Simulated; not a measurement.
# Cu2O (Cuprite) (Pn-3m): a series of runs

The runs below take Cu2O (Cuprite) through single point, equation of state, with r2SCAN+D4.

Everything below comes from runs of the program. Logs are shortened: lines on timing, memory, paths and dates and some standing lists are left out, and cuts for length are marked.

**What was measured.**

From “Phonons, Nature of Bonding and Their Relation to Anomalous Thermal Expansion Behavior of M2O (M=Au, Ag, Cu)”, 2013, arxiv:1311.4701, for a bulk crystal of Cu2O: bulk modulus 112 GPa.

The results are compared with them further down.

## 1. The structure

It takes space group Pn-3m (No. 224, cubic). The conventional cell has a = 4.260 Å, b = 4.260 Å, c = 4.260 Å, α = 90.00°, β = 90.00°, γ = 90.00°. Around Cu (site symmetry -3m) lie 2 O at 1.84 Å. O (site symmetry -43m) is surrounded by 4 Cu at 1.84 Å.

## 2. Single point, r2SCAN+D4, 12.11 Å³/atom (volume scaled by 0.94)

Input file input.yaml:

```yaml
crystal:
  lattice:
    - [4.1730368231, 0.0, 0.0]
    - [0.0, 4.1730368231, 0.0]
    - [0.0, 0.0, 4.1730368231]
  atoms:
    - { symbol: Cu, position: [0.75, 0.25, 0.75] }
    - { symbol: Cu, position: [0.75, 0.75, 0.25] }
    - { symbol: Cu, position: [0.25, 0.75, 0.75] }
    - { symbol: Cu, position: [0.25, 0.25, 0.25] }
    - { symbol: O, position: [0.5, 0.5, 0.5] }
    - { symbol: O, position: [0.0, 0.0, 0.0] }
hamiltonian:
  xc: r2scan
  pseudopotentials: { kind: paw }
  dispersion: d4
kpoints:
  mp_grid: { grid: [6, 6, 6] }
scf:
  occupations: { method: fermi_dirac, width: 0.05 }
output:
  forces: true
  stress: true
  eigenvalues: true
```

Potentials or basis: built-in PAW.

On the command line:

```sh
$ dft run input.yaml --threads 2 --pin off --max-ram 5120MiB --backend cpu --events-out ev --progress --plain --runs-dir out
```

Output:

```text
Warning: RAYON_NUM_THREADS=2 ignored (pool sized by the plan → 2); use --threads N
Engine: dft, aarch64-unknown-linux-gnu
Pseudopotentials: kind: paw
Pseudopotential: Cu, paw, valence charge 19, recommended cutoff 500 eV (meta_gga), Cu.paw
Pseudopotential: O, paw, valence charge 6, recommended cutoff 500 eV (meta_gga), O.paw
Functional definition: r2SCAN
  parameter k0 = 0.174
  parameter k1 = 0.065
  parameter a1 = 4.9479
  exchange = r2scan_x(k0 = k0, k1 = k1, a1 = a1)
  correlation = r2scan_c
Crystal: 6 atoms, lattice volume = 72.670 Å³
Basis set: ecut = 500 eV, 1839 PW (Γ), exchange–correlation on 128×128×128 points (64 copies of the dense FFT grid, shifted against one another)
Bands: 53, of which v1, the nominal top of the filled ones, is band 44 counted from 1 (43 counted from 0)
Symmetry: 48 space group operations
Space group: Pn-3m (ITA 224), of the structure as read, at distance tolerance 4.2e-5 Å
k-points: 20 of 216
Non-local potential: Cu, projectors of the file, l = 0: 3, l = 1: 2, l = 2: 3, l = 3: 1
Non-local potential: O, projectors of the file, l = 0: 2, l = 1: 2, l = 2: 1
PAW form: soft (Blöchl's): semilocal exchange-correlation on the pseudo side does not see the compensation charge
PAW frozen core: Cu, regenerated for the run's functional (the file was generated under x = pbe(κ = 0.804, μ = 0.2195149727645171), c = pbe(β = 0.06672455060314922))
PAW frozen core: O, regenerated for the run's functional (the file was generated under x = pbe(κ = 0.804, μ = 0.2195149727645171), c = pbe(β = 0.06672455060314922))
PAW one-centre angular grid: Cu, 590 points (default); XC on 160 Gauss nodes
PAW one-centre angular grid: O, 302 points (default); XC on 160 Gauss nodes
Initial density: superposition of atomic densities (neutral atoms: chi_scale 0, normalization atom), corrected by the library's trained network
Initial wavefunctions: pseudopotential atomic-orbital guess
Functional: x = r2scan, c = r2scan; τ floored in thin density (d = 2e-4 eV/Å³)
SCF iter   1: F=—  HF=-27660.584716 eV  |F-HF|=—  |Δ(HF+E_count)|=         —  Δρ=3.54e-2  dr2=5.33e-1  dr2_τ=1.32e-1  ethr=1.77e-3  ⟨swp⟩=6.1  Hψ=3822  notcnv=0  defer=3
preconditioner: auto → Resta (q_TF=auto, 2.817 Å⁻¹)  ε∞=9.4  [insulator: Δε(μ)=0.901 eV  Ē_g=11.234 eV  σ=0.050 eV  W_gap=1.00  n_scr=26 (ndim 8)  ℏωp=32.6 eV  f_vac=0.012  D(μ)=0.00/eV (n_scr^D=0)  ε∞_Penn≈9.4]
SCF iter   2: F=—  HF=-27660.587916 eV  |F-HF|=—  |Δ(HF+E_count)|=   3.20e-3  Δρ=1.72e-2  dr2=1.04e-1  dr2_τ=6.10e-3  ethr=6.06e-4  ⟨swp⟩=2.2  Hψ=1752  notcnv=0  defer=57
SCF iter   3: F=—  HF=-27660.540999 eV  |F-HF|=—  |Δ(HF+E_count)|=   4.69e-2  Δρ=7.72e-3  dr2=3.16e-2  dr2_τ=6.05e-4  ethr=1.18e-4  ⟨swp⟩=2.2  Hψ=1796  notcnv=0  defer=37
automatic band count: iteration 3 solves 52 bands in place of 53: the levels show a gap, and the empty bands left out lie too high to hold charge; the band table lists the bands solved (type scf.n_extra_bands for more)
SCF iter   4: F=—  HF=-27660.534714 eV  |F-HF|=—  |Δ(HF+E_count)|=   6.28e-3  Δρ=1.35e-3  dr2=1.06e-3  dr2_τ=5.33e-5  ethr=3.59e-5  ⟨swp⟩=1.1  Hψ=1205  notcnv=0  defer=39
SCF iter   5: F=—  HF=-27660.535348 eV  |F-HF|=—  |Δ(HF+E_count)|=   6.34e-4  Δρ=7.72e-4  dr2=1.69e-4  dr2_τ=1.41e-5  ethr=1.21e-6  ⟨swp⟩=2.1  Hψ=1486  notcnv=0  defer=39
SCF iter   6: F=—  HF=-27660.535423 eV  |F-HF|=—  |Δ(HF+E_count)|=   7.41e-5  Δρ=1.28e-4  dr2=7.88e-6  dr2_τ=4.58e-7  ethr=1.92e-7  ⟨swp⟩=2.0  Hψ=1417  notcnv=0  defer=39
SCF iter   7: F=—  HF=-27660.535423 eV  |F-HF|=—  |Δ(HF+E_count)|=   8.03e-7  Δρ=4.30e-5  dr2=1.38e-6  dr2_τ=2.07e-8  ethr=8.95e-9  ⟨swp⟩=2.5  Hψ=1802  notcnv=0  defer=39
SCF iter   8: F=—  HF=-27660.535424 eV  |F-HF|=—  |Δ(HF+E_count)|=   1.30e-7  Δρ=1.48e-5  dr2=1.43e-7  dr2_τ=1.03e-8  ethr=1.57e-9  ⟨swp⟩=2.0  Hψ=1550  notcnv=0  defer=39
SCF iter   9: F=-27660.535424 eV  HF=-27660.535424 eV  |F-HF|=4.07e-10  |Δ(HF+E_count)|=   2.54e-8  Δρ=1.84e-6  dr2=1.56e-9  dr2_τ=2.64e-10  ethr=1.14e-10  ⟨swp⟩=8.1  Hψ=3564  notcnv=0
SCF 1 converged in 9 iterations: F = -27660.535424 eV  dr2 = 1.56e-9
SCF converged after 9 iterations
Free energy (F): -27660.535424 eV
Harris-Foulkes:  -27660.535424 eV  (|F-HF|=4.07e-10)
Internal energy: -27660.535421 eV  (E = F + TS)
E sigma→0 (E₀):  -27660.535422 eV
Entropy (-TS):   -0.000003 eV (-0.000 meV/atom)
Fermi energy:    12.426422 eV
--- Per-component energies (eV) ---
  E_band       = -1866.421769
  E_kinetic    = 1550.963031
  E_local      = -19356.242350  (includes V_loc(G=0)·N_el)
  E_nonlocal   = 1696.709765
  E_hartree    = 8477.725098
  E_xc         = -476.579615
  E_vxc        = -700.473275  (∫ρ·V_xc dr)
  E_paw        = -7045.519003  (= ΣΔE_a)
  E_vpaw       = -2060.646126  (= ΣTr[D̂ρ^β])
  E_aug_tail   = 0.002474  (compensation charges beyond the density's cutoff)
  E_vtau       = 47.814208  (kinetic-family band-sum trace: ∫τ·v_τ [+ j·A + Jᵃ·Aᵃ] dr)
  E_ewald      = -12505.546007
  E_disp       = -0.780500  (pairwise vdW)
  E_core_change = -1.268314  (= ΣΔE_core)
  E_smearing   = -0.000003  (= −TS)
  E_closure    = 0.000000  (closes the sum)
  Σ components = -27660.535424   (vs F -27660.535424, Δ=0.00e0)
--- Forces (eV/Å), atoms counted from 1 ---
  atom   1  Cu     0.00000000    -0.00000000     0.00000000
  atom   2  Cu     0.00000000    -0.00000000    -0.00000000
  atom   3  Cu     0.00000000    -0.00000000     0.00000000
  atom   4  Cu     0.00000000    -0.00000000     0.00000000
  atom   5  O      0.00000000    -0.00000000    -0.00000000
  atom   6  O      0.00000000     0.00000000     0.00000000
  max |Σ_I F_I| component: 2.31e-18 eV/Å
--- Stress (GPa, compression-positive) ---
        5.997817      -0.000000       0.000000
       -0.000000       5.997817       0.000000
        0.000000       0.000000       5.997817
  P = ⅓ Tr σ = 5.9978 GPa (59.978 kbar)
--- Band table (eV; the first three rows and the last of 20) ---
  k-point 0: bands = ["-104.1678", "-104.1656", "-104.1656", "-104.1656", "-60.1720", "-60.1523", "-60.1523", "-60.1523", "-59.9501", "-59.9501", "-59.9400", "-59.9400", "-59.9400", "-59.9354", "-59.9354", "-59.9354", "-9.9740", "-9.1278", "3.8622", "3.8622", "3.8622", "6.5020", "6.5020", "6.5020", "6.6240", "8.4860", "8.4860", "8.6792", "8.6792", "8.6792", "9.5955", "9.5955", "9.7567", "9.7567", "9.7567", "9.8686", "9.8686", "9.8686", "10.1215", "10.1215", "10.1215", "11.9195", "11.9195", "11.9195", "12.8411", "13.1742", "13.1742", "20.7434", "20.7434", "20.7434", "21.8270", "21.8270"]
  k-point 1: bands = ["-104.1676", "-104.1658", "-104.1656", "-104.1656", "-60.1707", "-60.1537", "-60.1523", "-60.1523", "-59.9494", "-59.9491", "-59.9407", "-59.9398", "-59.9398", "-59.9364", "-59.9357", "-59.9357", "-9.9172", "-9.1839", "3.9433", "3.9749", "3.9749", "5.9225", "6.2182", "6.2182", "7.0556", "8.5410", "8.6654", "8.6842", "8.8819", "8.8819", "9.5827", "9.6174", "9.6946", "9.7703", "9.7887", "9.7887", "9.9481", "9.9481", "9.9698", "10.0915", "10.0915", "10.9420", "11.8461", "11.8461", "13.0870", "13.6458", "14.2264", "20.1967", "20.4149", "20.5833", "20.5833", "21.2303"]
  k-point 2: bands = ["-104.1672", "-104.1661", "-104.1656", "-104.1656", "-60.1671", "-60.1573", "-60.1523", "-60.1523", "-59.9476", "-59.9465", "-59.9425", "-59.9393", "-59.9393", "-59.9391", "-59.9363", "-59.9363", "-9.7617", "-9.3380", "4.1937", "4.2806", "4.2806", "5.2261", "5.6533", "5.6533", "7.5577", "8.6034", "8.7094", "8.9786", "9.2194", "9.2194", "9.3878", "9.5015", "9.5572", "9.6778", "9.7254", "9.7254", "9.8532", "9.9465", "10.0119", "10.0119", "10.2871", "10.2871", "11.6514", "11.6514", "13.7548", "14.8104", "15.0047", "18.3125", "20.2676", "20.2676", "20.3058", "20.4405"]
  k-point 19: bands = ["-104.1663", "-104.1661", "-104.1661", "-104.1661", "-60.1727", "-60.1522", "-60.1522", "-60.1522", "-59.9491", "-59.9491", "-59.9491", "-59.9360", "-59.9360", "-59.9358", "-59.9358", "-59.9358", "-9.7816", "-9.2137", "3.9861", "3.9861", "3.9861", "5.5577", "5.5577", "5.5577", "8.3137", "8.3137", "8.3137", "9.0279", "9.0279", "9.2997", "9.2997", "9.2997", "9.7084", "9.7084", "9.7084", "9.8840", "9.8840", "9.8840", "10.0634", "10.0634", "10.9441", "11.2673", "11.2673", "11.2673", "14.5332", "14.5332", "14.5332", "17.3898", "17.3898", "17.3898", "19.6617", "20.8083"]
```

Run time: 6 s. Hardware: 2 threads of Arm Neoverse V1, shared host; peak memory 0.52 GiB.

What came out:

```
Free energy            : -27660.5354 eV
Pressure               : 6.0 GPa
Band gap on the k mesh : 0.92 eV, direct
```

Caveat: the PAW data sets come from PBE, with cores solved anew for the run's functional, which leaves a small shift of forces and pressure.

## 3. Single point, r2SCAN+D4, 12.37 Å³/atom (volume scaled by 0.96)

input.yaml: that of step 2 with these lines changed.

```diff
@@ -2,5 +2,5 @@
   lattice:
-    - [4.1730368231, 0.0, 0.0]
-    - [0.0, 4.1730368231, 0.0]
-    - [0.0, 0.0, 4.1730368231]
+    - [4.2024253747, 0.0, 0.0]
+    - [0.0, 4.2024253747, 0.0]
+    - [0.0, 0.0, 4.2024253747]
   atoms:
```

Potentials or basis: built-in PAW.

On the command line:

```sh
$ dft run input.yaml --threads 2 --pin off --max-ram 5120MiB --backend cpu --events-out ev --progress --plain --runs-dir out
```

Run time: 5.9 s. Hardware: 2 threads of Arm Neoverse V1, shared host; peak memory 0.52 GiB.

Results (log left out):

| Quantity | Value |
| --- | --- |
| Free energy | -27660.5776 eV |
| Pressure | 2.8 GPa |
| Band gap on the k mesh | 0.87 eV, direct |

Caveat: the PAW data sets come from PBE, with cores solved anew for the run's functional, which leaves a small shift of forces and pressure.

## 4. Single point, r2SCAN+D4, 12.63 Å³/atom (volume scaled by 0.98)

input.yaml: that of step 3 with these lines changed.

```diff
@@ -2,5 +2,5 @@
   lattice:
-    - [4.2024253747, 0.0, 0.0]
-    - [0.0, 4.2024253747, 0.0]
-    - [0.0, 0.0, 4.2024253747]
+    - [4.2314085345, 0.0, 0.0]
+    - [0.0, 4.2314085345, 0.0]
+    - [0.0, 0.0, 4.2314085345]
   atoms:
```

On the command line:

```sh
$ dft run input.yaml --threads 2 --pin off --max-ram 5120MiB --backend cpu --events-out ev --progress --plain --runs-dir out
```

Wall time 5.9 s (2 threads of Arm Neoverse V1, shared host); peak memory 0.52 GiB.

Results (log left out):

- Free energy: -27660.5908 eV
- Pressure: 0.0 GPa
- Band gap on the k mesh: 0.82 eV, direct

Caveat: the PAW data sets come from PBE, with cores solved anew for the run's functional, which leaves a small shift of forces and pressure.

## 5. Single point, r2SCAN+D4, 12.88 Å³/atom

input.yaml: that of step 4 with these lines changed.

```diff
@@ -2,5 +2,5 @@
   lattice:
-    - [4.2314085345, 0.0, 0.0]
-    - [0.0, 4.2314085345, 0.0]
-    - [0.0, 0.0, 4.2314085345]
+    - [4.26, 0.0, 0.0]
+    - [0.0, 4.26, 0.0]
+    - [0.0, 0.0, 4.26]
   atoms:
```

On the command line:

```sh
$ dft run input.yaml --threads 2 --pin off --max-ram 5120MiB --backend cpu --events-out ev --progress --plain --runs-dir out
```

It took 6 s on 2 threads of Arm Neoverse V1, shared host; peak memory 0.52 GiB.

Results (log left out):

```yaml
Free_energy: -27660.5779 eV
Pressure: -2.6 GPa
Band_gap_on_the_k_mesh: 0.77 eV, direct
```

Caveat: the PAW data sets come from PBE, with cores solved anew for the run's functional, which leaves a small shift of forces and pressure.

## 6. Single point, r2SCAN+D4, 13.14 Å³/atom (volume scaled by 1.02)

input.yaml: that of step 5 with these lines changed.

```diff
@@ -2,5 +2,5 @@
   lattice:
-    - [4.26, 0.0, 0.0]
-    - [0.0, 4.26, 0.0]
-    - [0.0, 0.0, 4.26]
+    - [4.2882127427, 0.0, 0.0]
+    - [0.0, 4.2882127427, 0.0]
+    - [0.0, 0.0, 4.2882127427]
   atoms:
```

Potentials or basis: built-in PAW.

On the command line:

```sh
$ dft run input.yaml --threads 2 --pin off --max-ram 5120MiB --backend cpu --events-out ev --progress --plain --runs-dir out
```

Run time: 6 s. Hardware: 2 threads of Arm Neoverse V1, shared host; peak memory 0.52 GiB.

It converged, with:

| Property | Result |
| --- | --- |
| Free energy | -27660.5420 eV |
| Pressure | -4.8 GPa |
| Band gap on the k mesh | 0.73 eV, direct |

Caveat: the PAW data sets come from PBE, with cores solved anew for the run's functional, which leaves a small shift of forces and pressure.

## 7. Single point, r2SCAN+D4, 13.40 Å³/atom (volume scaled by 1.04)

input.yaml: that of step 6 with these lines changed.

```diff
@@ -2,5 +2,5 @@
   lattice:
-    - [4.2882127427, 0.0, 0.0]
-    - [0.0, 4.2882127427, 0.0]
-    - [0.0, 0.0, 4.2882127427]
+    - [4.3160590603, 0.0, 0.0]
+    - [0.0, 4.3160590603, 0.0]
+    - [0.0, 0.0, 4.3160590603]
   atoms:
```

On the command line:

```sh
$ dft run input.yaml --threads 2 --pin off --max-ram 5120MiB --backend cpu --events-out ev --progress --plain --runs-dir out
```

It took 6.1 s on 2 threads of Arm Neoverse V1, shared host; peak memory 0.52 GiB.

It converged, with:

* Free energy: -27660.4857 eV
* Pressure: -6.8 GPa
* Band gap on the k mesh: 0.68 eV, direct

Caveat: the PAW data sets come from PBE, with cores solved anew for the run's functional, which leaves a small shift of forces and pressure.

## 8. Single point, r2SCAN+D4, 13.66 Å³/atom (volume scaled by 1.06)

input.yaml: that of step 7 with these lines changed.

```diff
@@ -2,5 +2,5 @@
   lattice:
-    - [4.3160590603, 0.0, 0.0]
-    - [0.0, 4.3160590603, 0.0]
-    - [0.0, 0.0, 4.3160590603]
+    - [4.3435506235, 0.0, 0.0]
+    - [0.0, 4.3435506235, 0.0]
+    - [0.0, 0.0, 4.3435506235]
   atoms:
```

On the command line:

```sh
$ dft run input.yaml --threads 2 --pin off --max-ram 5120MiB --backend cpu --events-out ev --progress --plain --runs-dir out
```

It took 6.2 s on 2 threads of Arm Neoverse V1, shared host; peak memory 0.52 GiB.

It converged, with:

- Free energy: -27660.4109 eV
- Pressure: -8.6 GPa
- Band gap on the k mesh: 0.65 eV, direct

Caveat: the PAW data sets come from PBE, with cores solved anew for the run's functional, which leaves a small shift of forces and pressure.

## 9. Equation of state, r2SCAN+D4

Potentials or basis: built-in PAW.

This step only gathers the single runs of the series.

Results:

```
Equilibrium volume                      : 12.62 Å³/atom
Bulk modulus                            : 132 GPa
Pressure derivative of the bulk modulus : 4.7
```

Energy against volume, from the lowest point:
| volume (Å³/atom) | energy (meV/atom) |
| --- | --- |
| 12.112 | 9.23 |
| 12.369 | 2.21 |
| 12.627 | 0.00 |
| 12.885 | 2.15 |
| 13.142 | 8.13 |
| 13.400 | 17.52 |
| 13.658 | 29.98 |

Caveat: the PAW data sets were made with another functional, which shifts forces and pressure a little; the run has no spin polarisation.

## 10. Comparison with measurements

Step 9. A measured bulk modulus of Cu2O is 112 GPa (quoted in “Phonons, Nature of Bonding and Their Relation to Anomalous Thermal Expansion Behavior of M2O (M=Au, Ag, Cu)”, 2013, arxiv:1311.4701); the calculated 132 GPa misses it by +17.5 %. The fit is for a static lattice scaled at fixed shape and fixed fractional positions.
